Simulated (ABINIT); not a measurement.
SiO2, 6 atoms in the cell. The structure is tetragonal, space group P4_2/mnm (No. 136). The conventional cell has a = 4.233 Å, b = 4.233 Å, c = 2.693 Å, α = 90.00°, β = 90.00°, γ = 90.00°. Around Si (site symmetry mmm) lie 6 O at 1.78 to 1.84 Å. O (site symmetry m2m) is surrounded by 3 Si at 1.78 to 1.84 Å. The cell comes from a database or a generator and needn't be the stable form of this composition.

- Program: ABINIT 10.8.3 (patched build)
- Task: effective masses
- Functional: PBE
- Potentials or basis: PseudoDojo NC SR PBE v0.4.1 standard
- Cutoff: 952 eV
- k mesh: 4 × 4 × 7
- Occupations: fixed
- Spin: no spin polarisation
- k points of the masses: [[0.0, 0.0, 0.0]]
- Bands of the masses: [[16, 17]]

Potentials or basis: PseudoDojo NC SR PBE v0.4.1 standard.

Run with:

```bash
$ abinit run.abi > log 2>&1
```

Hardware: 1 thread of Intel(R) Xeon(R) Platinum 8488C (Sapphire Rapids), with other jobs on the host.

Question: Estimate the wall time of this run.

Answer: Run time: 51 s on 1 thread of Intel(R) Xeon(R) Platinum 8488C (Sapphire Rapids) (shared host), peak memory 0.21 GiB. Counts: scf iterations 47, mpi ranks 1, k points 24, bands 16, plane waves 3244.
